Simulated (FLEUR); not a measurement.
# Si (P6/mmm) in FLEUR: a series of runs

One crystal, Si, is run at these levels: SCAN; tasks: band structure, equation of state.

Everything below comes from runs of FLEUR MaX-R8.1 (later development tree). Logs are shortened: lines on timing, memory, paths and dates and some standing lists are left out, and cuts for length are marked.

### Step 1. The crystal as given

Symmetry: P6/mmm, No. 191, hexagonal system. The conventional cell has a = 2.621 Å, b = 2.621 Å, c = 2.466 Å, α = 90.00°, β = 90.00°, γ = 120.00°. Around Si (site symmetry 6/mmm) lie 8 Si at 2.47 to 2.62 Å.

This isn't the form of Si at room conditions, which is diamond.

### Step 2. Band structure, SCAN

Input file inp.xml:

```xml
<?xml version="1.0" encoding="UTF-8" standalone="no"?>
<fleurInput fleurInputVersion="0.39">
   <comment>
      Si                                                                                                  
   </comment>
   <calculationSetup>
      <cutoffs Kmax="4.54" Gmax="14.1" GmaxXC="14.1" numbands="0"/>
      <scfLoop itmax="80" minDistance="0.0001" maxIterBroyd="30" imix="Anderson" alpha="0.05" precondParam="0.0" spinf="2.0" sdNocoIR="T"/>
      <coreElectrons ctail="F" frcor="F" kcrel="0" coretail_lmax="0"/>
      <xcFunctional name="LibXC" relativisticCorrections="F">
         <LibXCName exchange="mgga_x_scan" correlation="mgga_c_scan"/>
         <AuxGGA exchange="117" correlation="130"/>
      </xcFunctional>
      <magnetism jspins="1"/>
      <soc l_soc="F" theta="0.0" phi="0.0" spav="F"/>
      <expertModes spex="0" secvar="F"/>
      <geometryOptimization l_f="F" forcealpha="1.0" forcemix="BFGS" epsdisp="0.00001" epsforce="0.00001"/>
      <ldaU l_linMix="F" mixParam="0.05" spinf="1.0"/>
   </calculationSetup>
   <cell>
      <bzIntegration valenceElectrons="12.0" mode="hist" fermiSmearingEnergy="0.00183747">
         <kPointListSelection listName="default-1"/>
         <!-- k-points included here -->
         <xi:include xmlns:xi="http://www.w3.org/2001/XInclude" href="kpts.xml"> </xi:include>
      </bzIntegration>
      <!-- symmetry operations included here -->
      <xi:include xmlns:xi="http://www.w3.org/2001/XInclude" href="sym.xml"> </xi:include>
      <bulkLattice scale="1.0">
         <bravaisMatrix>
            <row-1>    4.9521082179493519     0.0000000000000000     0.0000000000000000</row-1>
            <row-2>   -2.4760541090691621     4.2886515190183623     0.0000000000000000</row-2>
            <row-3>    0.0000000000000000     0.0000000000000000     4.6607343233048963</row-3>
         </bravaisMatrix>
      </bulkLattice>
   </cell>
   <atomSpecies>
      <species name="Silicon (Si)" element="Si" atomicNumber="14">
         <mtSphere radius="2.16" gridPoints="715" logIncrement="0.016"/>
         <atomicCutoffs lmax="9" lnonsphr="9"/>
         <electronConfig flipSpins="F">
            <coreConfig>(1s1/2)</coreConfig>
            <valenceConfig>(2s1/2) (2p1/2) (2p3/2) (3s1/2) (3p1/2) (3p3/2)</valenceConfig>
            <stateOccupation state="(3p1/2)" spinUp="0.333333" spinDown="0.333333"/>
            <stateOccupation state="(3p3/2)" spinUp="0.666667" spinDown="0.666667"/>
         </electronConfig>
         <energyParameters s="3" p="3" d="3" f="4"/>
         <lo type="SCLO" l="0" n="2" eDeriv="0"/>
         <lo type="SCLO" l="1" n="2" eDeriv="0"/>
         <lo type="SCLO" l="2" n="3" eDeriv="2"/>
         <lo type="SCLO" l="3" n="4" eDeriv="2"/>
      </species>
   </atomSpecies>
   <atomGroups>
      <atomGroup species="Silicon (Si)">
         <relPos label="                   1">.0000000000 .0000000000 .0000000000</relPos>
         <force calculate="T" relaxXYZ="TTT"/>
      </atomGroup>
   </atomGroups>
   <output dos="F" band="F" slice="F">
      <checks vchk="F" cdinf="F"/>
      <bandDOS minEnergy="-.5*Htr" maxEnergy="0.5*Htr" sigma="0.015" storeEVData="T"/>
      <vacuumDOS vacdos="F" integ="F" star="F" nstars="0" locx1="0.0" locy1="0.0" locx2="0.0" locy2="0.0" nstm="0" tworkf="0.0"/>
      <unfoldingBand unfoldBand="F" supercellX="1" supercellY="1" supercellZ="1"/>
      <plotting iplot="0" polar="F">
         <plot TwoD="T" vec1="  1.0  0.0  0.0" vec2="  0.0  1.0  0.0" vec3="  0.0  0.0  1.0" zero="  0.0  0.0  0.0" file="plot"/>
      </plotting>
      <chargeDensitySlicing numkpt="0" minEigenval="0.0" maxEigenval="0.0" nnne="0" pallst="F"/>
      <specialOutput eonly="F"/>
      <moessbauerParams electricFieldGradient="T" isomerShift="T" coreHyperfine="T" valenceHyperfine="T"/>
      <magneticCircularDichroism mcd="F" energyLo="-10.0" energyUp="0.0"/>
   </output>
  <!-- We include the file relax.xml here to enable relaxations (see documentation) -->
  <xi:include xmlns:xi="http://www.w3.org/2001/XInclude" href="relax.xml"> <xi:fallback/> </xi:include>
</fleurInput>
```

Input file crystal.txt:

```
Si
&input cartesian=F /
2.6205428149  0.0000000000  0.0000000000
-1.3102714075  2.2694566494  0.0000000000
0.0000000000  0.0000000000  2.4663543900
1.8897261246
1.0 1.0 1.0

1
14 0.0000000000  0.0000000000  0.0000000000

&kpt div1=12 div2=12 div3=11 gamma=T /
```

Input file inp.xml (bands):

```
<?xml version="1.0" encoding="UTF-8" standalone="no"?>
<fleurInput fleurInputVersion="0.39">
   <comment>
      Si                                                                                                  
   </comment>
   <calculationSetup>
      <cutoffs Kmax="4.54" Gmax="14.1" GmaxXC="14.1" numbands="0"/>
      <scfLoop itmax="80" minDistance="0.0001" maxIterBroyd="30" imix="Anderson" alpha="0.05" precondParam="0.0" spinf="2.0" sdNocoIR="T"/>
      <coreElectrons ctail="F" frcor="F" kcrel="0" coretail_lmax="0"/>
      <xcFunctional name="LibXC" relativisticCorrections="F">
         <LibXCName exchange="mgga_x_scan" correlation="mgga_c_scan"/>
         <AuxGGA exchange="117" correlation="130"/>
      </xcFunctional>
      <magnetism jspins="1"/>
      <soc l_soc="F" theta="0.0" phi="0.0" spav="F"/>
      <expertModes spex="0" secvar="F"/>
      <geometryOptimization l_f="F" forcealpha="1.0" forcemix="BFGS" epsdisp="0.00001" epsforce="0.00001"/>
      <ldaU l_linMix="F" mixParam="0.05" spinf="1.0"/>
   </calculationSetup>
   <cell>
      <bzIntegration valenceElectrons="12.0" mode="hist" fermiSmearingEnergy="0.00183747">
         <kPointListSelection listName="path-1"/>
         <!-- k-points included here -->
         <xi:include xmlns:xi="http://www.w3.org/2001/XInclude" href="kpts.xml"> </xi:include>
      </bzIntegration>
      <!-- symmetry operations included here -->
      <xi:include xmlns:xi="http://www.w3.org/2001/XInclude" href="sym.xml"> </xi:include>
      <bulkLattice scale="1.0">
         <bravaisMatrix>
            <row-1>    4.9521082179493519     0.0000000000000000     0.0000000000000000</row-1>
            <row-2>   -2.4760541090691621     4.2886515190183623     0.0000000000000000</row-2>
            <row-3>    0.0000000000000000     0.0000000000000000     4.6607343233048963</row-3>
         </bravaisMatrix>
      </bulkLattice>
   </cell>
   <atomSpecies>
      <species name="Silicon (Si)" element="Si" atomicNumber="14">
         <mtSphere radius="2.16" gridPoints="715" logIncrement="0.016"/>
         <atomicCutoffs lmax="9" lnonsphr="9"/>
         <electronConfig flipSpins="F">
            <coreConfig>(1s1/2)</coreConfig>
            <valenceConfig>(2s1/2) (2p1/2) (2p3/2) (3s1/2) (3p1/2) (3p3/2)</valenceConfig>
            <stateOccupation state="(3p1/2)" spinUp="0.333333" spinDown="0.333333"/>
            <stateOccupation state="(3p3/2)" spinUp="0.666667" spinDown="0.666667"/>
         </electronConfig>
         <energyParameters s="3" p="3" d="3" f="4"/>
         <lo type="SCLO" l="0" n="2" eDeriv="0"/>
         <lo type="SCLO" l="1" n="2" eDeriv="0"/>
         <lo type="SCLO" l="2" n="3" eDeriv="2"/>
         <lo type="SCLO" l="3" n="4" eDeriv="2"/>
      </species>
   </atomSpecies>
   <atomGroups>
      <atomGroup species="Silicon (Si)">
         <relPos label="                   1">.0000000000 .0000000000 .0000000000</relPos>
         <force calculate="T" relaxXYZ="TTT"/>
      </atomGroup>
   </atomGroups>
   <output dos="F" band="T" slice="F">
      <checks vchk="F" cdinf="F"/>
      <bandDOS minEnergy="-.5*Htr" maxEnergy="0.5*Htr" sigma="0.015" storeEVData="T"/>
      <vacuumDOS vacdos="F" integ="F" star="F" nstars="0" locx1="0.0" locy1="0.0" locx2="0.0" locy2="0.0" nstm="0" tworkf="0.0"/>
      <unfoldingBand unfoldBand="F" supercellX="1" supercellY="1" supercellZ="1"/>
      <plotting iplot="0" polar="F">
         <plot TwoD="T" vec1="  1.0  0.0  0.0" vec2="  0.0  1.0  0.0" vec3="  0.0  0.0  1.0" zero="  0.0  0.0  0.0" file="plot"/>
      </plotting>
      <chargeDensitySlicing numkpt="0" minEigenval="0.0" maxEigenval="0.0" nnne="0" pallst="F"/>
      <specialOutput eonly="F"/>
      <moessbauerParams electricFieldGradient="T" isomerShift="T" coreHyperfine="T" valenceHyperfine="T"/>
      <magneticCircularDichroism mcd="F" energyLo="-10.0" energyUp="0.0"/>
   </output>
  <!-- We include the file relax.xml here to enable relaxations (see documentation) -->
  <xi:include xmlns:xi="http://www.w3.org/2001/XInclude" href="relax.xml"> <xi:fallback/> </xi:include>
</fleurInput>
```

Potentials or basis: all-electron, FLAPW.

The run is started by

```
$ inpgen -f crystal.txt -profile fastHighL
$ # inp.xml edited to the form shown
$ fleur_MPI
$ fleur_MPI   # second run, on inp.xml (bands)
```

What it wrote:

```text
Welcome to FLEUR        (www.flapw.de)
      MaX-Release 8.1          (www.max-centre.eu)
 func_ids         267         263         267         263
 MetaGGA potential functional detected - V_tau will be computed
 Auxiliary Potential for radial basis: exchange=         117  correlation=         130
The functional 'SCAN exchange of Sun, Ruzsinszky, and Perdew' is an exchange functional, it belongs to the 'MGGA' family and is defined in the reference(s):
[1] J. Sun, A. Ruzsinszky, and J. P. Perdew.,  Phys. Rev. Lett. 115, 036402 (2015)
The functional 'SCAN correlation of Sun, Ruzsinszky, and Perdew' is a correlation functional, it belongs to the 'MGGA' family and is defined in the reference(s):
[1] J. Sun, A. Ruzsinszky, and J. P. Perdew.,  Phys. Rev. Lett. 115, 036402 (2015)
 Using same functional for VXC and EXC

 ========== k-point set info ==========
 Selected k-point list: default-1
 k-point list type: mesh
 12 x 12 x 11
 Number of k points: 114

 ------------Calculation Setup---------------------------
 Number of MPI-tasks      :            1
 Number of PE/node        :            1
 Number of OMP-threads    :            1
 Most efficient MPI parallelization for:
           1           2           3           6          19          38          57         114
 Additional eigenvalue parallelization possible
 Number of basis functions:          202
 Approximate size of matrices (H+S) per k-point:         0.001 GB
 --------------------------------------------------------
The functional 'Hammer, Hansen, and Norskov' is an exchange functional, it belongs to the 'GGA' family and is defined in the reference(s):
[1] B. Hammer, L. B. Hansen, and J. K. Nørskov.,  Phys. Rev. B 59, 7413 (1999)
The functional 'Perdew, Burke & Ernzerhof' is a correlation functional, it belongs to the 'GGA' family and is defined in the reference(s):
[1] J. P. Perdew, K. Burke, and M. Ernzerhof.,  Phys. Rev. Lett. 77, 3865 (1996)
[2] J. P. Perdew, K. Burke, and M. Ernzerhof.,  Phys. Rev. Lett. 78, 1396 (1997)
 Using same functional for VXC and EXC
 Using auxiliary GGA potential for the first iteration of MetaGGA calculation.
 Reset of history
 Reset of history
 Iteration:     1   Distance:      13.25396961 me/bohr^3
The functional 'Hammer, Hansen, and Norskov' is an exchange functional, it belongs to the 'GGA' family and is defined in the reference(s):
[1] B. Hammer, L. B. Hansen, and J. K. Nørskov.,  Phys. Rev. B 59, 7413 (1999)
The functional 'Perdew, Burke & Ernzerhof' is a correlation functional, it belongs to the 'GGA' family and is defined in the reference(s):
[1] J. P. Perdew, K. Burke, and M. Ernzerhof.,  Phys. Rev. Lett. 77, 3865 (1996)
[2] J. P. Perdew, K. Burke, and M. Ernzerhof.,  Phys. Rev. Lett. 78, 1396 (1997)
 Using same functional for VXC and EXC
 Iteration:     2   Distance:      12.93881226 me/bohr^3
The functional 'Hammer, Hansen, and Norskov' is an exchange functional, it belongs to the 'GGA' family and is defined in the reference(s):
[1] B. Hammer, L. B. Hansen, and J. K. Nørskov.,  Phys. Rev. B 59, 7413 (1999)
The functional 'Perdew, Burke & Ernzerhof' is a correlation functional, it belongs to the 'GGA' family and is defined in the reference(s):
[1] J. P. Perdew, K. Burke, and M. Ernzerhof.,  Phys. Rev. Lett. 77, 3865 (1996)
[2] J. P. Perdew, K. Burke, and M. Ernzerhof.,  Phys. Rev. Lett. 78, 1396 (1997)
 Using same functional for VXC and EXC
 Iteration:     3   Distance:      12.25968823 me/bohr^3
The functional 'Hammer, Hansen, and Norskov' is an exchange functional, it belongs to the 'GGA' family and is defined in the reference(s):
[1] B. Hammer, L. B. Hansen, and J. K. Nørskov.,  Phys. Rev. B 59, 7413 (1999)
The functional 'Perdew, Burke & Ernzerhof' is a correlation functional, it belongs to the 'GGA' family and is defined in the reference(s):
[1] J. P. Perdew, K. Burke, and M. Ernzerhof.,  Phys. Rev. Lett. 77, 3865 (1996)
[2] J. P. Perdew, K. Burke, and M. Ernzerhof.,  Phys. Rev. Lett. 78, 1396 (1997)
 Using same functional for VXC and EXC
 Iteration:     4   Distance:       0.99500417 me/bohr^3
The functional 'Hammer, Hansen, and Norskov' is an exchange functional, it belongs to the 'GGA' family and is defined in the reference(s):
[1] B. Hammer, L. B. Hansen, and J. K. Nørskov.,  Phys. Rev. B 59, 7413 (1999)
The functional 'Perdew, Burke & Ernzerhof' is a correlation functional, it belongs to the 'GGA' family and is defined in the reference(s):
[1] J. P. Perdew, K. Burke, and M. Ernzerhof.,  Phys. Rev. Lett. 77, 3865 (1996)
[2] J. P. Perdew, K. Burke, and M. Ernzerhof.,  Phys. Rev. Lett. 78, 1396 (1997)
 Using same functional for VXC and EXC
 Iteration:     5   Distance:       0.74238055 me/bohr^3
The functional 'Hammer, Hansen, and Norskov' is an exchange functional, it belongs to the 'GGA' family and is defined in the reference(s):
[... 46 lines left out ...]
 Using same functional for VXC and EXC
 Iteration:    12   Distance:       0.00103016 me/bohr^3
The functional 'Hammer, Hansen, and Norskov' is an exchange functional, it belongs to the 'GGA' family and is defined in the reference(s):
[1] B. Hammer, L. B. Hansen, and J. K. Nørskov.,  Phys. Rev. B 59, 7413 (1999)
The functional 'Perdew, Burke & Ernzerhof' is a correlation functional, it belongs to the 'GGA' family and is defined in the reference(s):
[1] J. P. Perdew, K. Burke, and M. Ernzerhof.,  Phys. Rev. Lett. 77, 3865 (1996)
[2] J. P. Perdew, K. Burke, and M. Ernzerhof.,  Phys. Rev. Lett. 78, 1396 (1997)
 Using same functional for VXC and EXC
 Iteration:    13   Distance:       0.00025731 me/bohr^3
The functional 'Hammer, Hansen, and Norskov' is an exchange functional, it belongs to the 'GGA' family and is defined in the reference(s):
[1] B. Hammer, L. B. Hansen, and J. K. Nørskov.,  Phys. Rev. B 59, 7413 (1999)
The functional 'Perdew, Burke & Ernzerhof' is a correlation functional, it belongs to the 'GGA' family and is defined in the reference(s):
[1] J. P. Perdew, K. Burke, and M. Ernzerhof.,  Phys. Rev. Lett. 77, 3865 (1996)
[2] J. P. Perdew, K. Burke, and M. Ernzerhof.,  Phys. Rev. Lett. 78, 1396 (1997)
 Using same functional for VXC and EXC
 Iteration:    14   Distance:       0.00017142 me/bohr^3
The functional 'Hammer, Hansen, and Norskov' is an exchange functional, it belongs to the 'GGA' family and is defined in the reference(s):
[1] B. Hammer, L. B. Hansen, and J. K. Nørskov.,  Phys. Rev. B 59, 7413 (1999)
The functional 'Perdew, Burke & Ernzerhof' is a correlation functional, it belongs to the 'GGA' family and is defined in the reference(s):
[1] J. P. Perdew, K. Burke, and M. Ernzerhof.,  Phys. Rev. Lett. 77, 3865 (1996)
[2] J. P. Perdew, K. Burke, and M. Ernzerhof.,  Phys. Rev. Lett. 78, 1396 (1997)
 Using same functional for VXC and EXC
 Iteration:    15   Distance:       0.00001232 me/bohr^3

 ********************************************************************
 Run finished successfully
 Stop message:
   all done
 ********************************************************************
```

Wall time 26 s (1 thread of Arm Neoverse V1, shared host); peak memory 0.07 GiB.

Results:

```
Free energy                                           : -7896.1702 eV
Band gap along the path                               : none (metal or under the smearing width)
Valence electrons inside the program's atomic spheres : Si 10.12 (radii Si 2.16 bohr)
```

Levels at the corners of the path, in eV from the Fermi level:
| point | band 5 | band 6 | band 7 | band 8 | band 9 | band 10 |
| --- | --- | --- | --- | --- | --- | --- |
| Γ | -14.73 | 7.51 | 8.65 | 11.11 | 11.11 | 12.77 |
| M | -7.91 | -7.11 | 5.51 | 6.70 | 13.82 | 16.02 |
| K | -5.90 | -4.77 | -4.77 | 14.91 | 16.03 | 18.25 |
| Γ | -14.73 | 7.51 | 8.65 | 11.11 | 11.11 | 12.77 |
| A | -9.55 | -7.59 | 15.03 | 15.03 | 15.60 | 15.60 |
| L | -3.09 | -2.32 | -1.77 | 1.62 | 9.40 | 13.07 |
| H | -1.20 | -0.83 | -0.83 | 1.45 | 4.07 | 4.07 |
| A | -9.55 | -7.59 | 15.03 | 15.03 | 15.60 | 15.60 |
| L | -3.09 | -2.32 | -1.77 | 1.62 | 9.40 | 13.07 |
| M | -7.91 | -7.11 | 5.51 | 6.70 | 13.82 | 16.02 |
| K | -5.90 | -4.77 | -4.77 | 14.91 | 16.03 | 18.25 |
| H | -1.20 | -0.83 | -0.83 | 1.45 | 4.07 | 4.07 |

Core levels (eV from the Fermi level):
```csv
atom,levels
1 Si,1s1/2 -1780.9
```

Caveat: the meta-GGA is that of a development version, with a GGA for the radial functions and cores and without core tails.

[end of part 1 of 2]
